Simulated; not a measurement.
Structure relaxation of YSi₂Ir₂

The calculation used DFT PBEsol, scalar-relativistic, plane waves, PAW.

The start is a database structure of YSi₂Ir₂, space group P4/nmm (No. 129).

Input of the last, converged step (default PAW datasets):

```yaml
crystal:
  lattice:
    - [4.0936262615, 0.0, 0.0]
    - [0.0, 4.0936262615, 0.0]
    - [0.0, 0.0, 9.7650690699]
  atoms:
    - { symbol: "Y", position: [0.5, 0.0, 0.2537195545] }
    - { symbol: "Y", position: [0.0, 0.5, 0.7462804455] }
    - { symbol: Si, position: [0.0, 0.0, 0.5] }
    - { symbol: Si, position: [0.5, 0.5, 0.5] }
    - { symbol: Si, position: [0.5, 0.0, 0.8688761384] }
    - { symbol: Si, position: [0.0, 0.5, 0.1311238616] }
    - { symbol: Ir, position: [0.0, 0.0, 0.0] }
    - { symbol: Ir, position: [0.5, 0.5, 0.0] }
    - { symbol: Ir, position: [0.5, 0.0, 0.6290009189] }
    - { symbol: Ir, position: [0.0, 0.5, 0.3709990811] }
basis:
  ecutwfc: 420
kpoints:
  mp_grid: { grid: [10, 10, 4] }
hamiltonian:
  xc: pbesol
scf:
  occupations: { method: gaussian, width: 0.1 }
output:
  forces: true
  stress: true
  eigenvalues: true
  write_density: true
  write_potential: true
  elf: true
  volumetric_format: npy
relax:
  adjacent_minimum: "off"
  f_tol: 0.01
  max_steps: 80
  cell: { stress_tol: 0.05 }
```

Launched as:

```bash
dft run input.yaml --threads 1 --pin off --max-ram 2560MiB --backend cpu --events-out ev --progress --plain --runs-dir out
```

The run took 2.6 min on 1 thread of Arm Neoverse V2, on a shared host, peak memory 0.74 GiB.

The program printed at the end:

```
SCF converged after 8 iterations
Free energy (F): -57283.247143 eV
Harris-Foulkes:  -57283.247143 eV  (|F-HF|=7.28e-12)
Internal energy: -57283.221494 eV  (E = F + TS)
E sigma→0 (E₀):  -57283.234319 eV
Entropy (-TS):   -0.025649 eV (-2.565 meV/atom)
Fermi energy:    16.096855 eV
--- Per-component energies (eV) ---
  E_band       = -883.366388
  E_kinetic    = 3288.536619
  E_local      = -8264.459731  (includes V_loc(G=0)·N_el)
  E_nonlocal   = 507.269000
  E_hartree    = 3222.108548
  E_xc         = -1640.734222
  E_vxc        = -1799.134703  (∫ρ·V_xc dr)
  E_paw        = -43899.009274  (= ΣΔE_a)
  E_vpaw       = -1059.794938  (= ΣTr[D̂ρ^β])
  E_aug_tail   = 0.000274  (compensation charges beyond the density's cutoff)
  E_ewald      = -10498.417636
  E_core_change = 1.484927  (= ΣΔE_core)
  E_smearing   = -0.025649  (= −TS)
  E_closure    =  0.000000  (closes the sum)
  Σ components = -57283.247143   (vs F -57283.247143, Δ=0.00e0)
--- Forces (eV/Å), atoms counted from 1 ---
  atom   1  Y      0.00000000     0.00000000     0.00147139
  atom   2  Y      0.00000000     0.00000000    -0.00147139
  atom   3  Si     0.00000000     0.00000000     0.00000000
  atom   4  Si     0.00000000     0.00000000     0.00000000
  atom   5  Si     0.00000000     0.00000000     0.00527524
  atom   6  Si     0.00000000     0.00000000    -0.00527524
  atom   7  Ir     0.00000000     0.00000000     0.00000000
  atom   8  Ir     0.00000000     0.00000000     0.00000000
  atom   9  Ir     0.00000000     0.00000000    -0.00276592
  atom  10  Ir     0.00000000     0.00000000     0.00276592
  max |Σ_I F_I| component: 7.81e-18 eV/Å
--- Stress (GPa, compression-positive) ---
        0.009783       0.000000       0.000000
        0.000000       0.009783       0.000000
        0.000000       0.000000       0.003376
  P = ⅓ Tr σ = 0.0076 GPa (0.076 kbar)
--- Relaxed structure (3 steps of the walk, 3 accepted, 1 SCFs on fresh bases) ---
  F+E_penalty+E_count = -57283.24714316 eV   max|allowed force component| = 5.275e-3 eV/Å   (the final SCF, on the basis selected at the relaxed cell)
  cell:  # Å, volume = 163.5198 Å³
    - [4.090965, 0.000000, 0.000000]
    - [0.000000, 4.090965, 0.000000]
    - [0.000000, 0.000000, 9.770544]
  atoms:
    - { symbol: Y, position: [0.5, 0.000000, 0.253902] }
    - { symbol: Y, position: [0.000000, 0.5, 0.746098] }
    - { symbol: Si, position: [0.000000, 0.000000, 0.5] }
    - { symbol: Si, position: [0.5, 0.5, 0.5] }
    - { symbol: Si, position: [0.5, 0.000000, 0.868851] }
    - { symbol: Si, position: [0.000000, 0.5, 0.131149] }
    - { symbol: Ir, position: [0.000000, 0.000000, 0.000000] }
    - { symbol: Ir, position: [0.5, 0.5, 0.000000] }
    - { symbol: Ir, position: [0.5, 0.000000, 0.628466] }
    - { symbol: Ir, position: [0.000000, 0.5, 0.371534] }
```

Total energies depend on the potentials used, so only differences within one code and one set of settings carry meaning.

The result has space group P4/nmm (No. 129). Around Y lie 8 Ir at 3.11–3.22 Å and 8 Si at 3.13–3.16 Å (next Ir at 3.66 Å); around Si on Wyckoff site b (2 atoms of the primitive cell) lie 4 Ir at 2.40 Å, 4 Si at 2.89 Å and 4 Y at 3.16 Å; Si on Wyckoff site c (2 atoms of the primitive cell) has 5 Ir at 2.35–2.41 Å; Ir on Wyckoff site a (2 atoms of the primitive cell) is coordinated by 4 Si at 2.41 Å (next Ir at 2.89 Å).

Against the elements it lies at -1.10 eV/atom. The zero of energy is the elements' standard structures at the same level; no fitted shifts are applied.

The k mesh leaves about 4 meV/atom of noise in metals. Spin–orbit coupling is left out.

A structure relaxed within its symmetry needn't be a true minimum.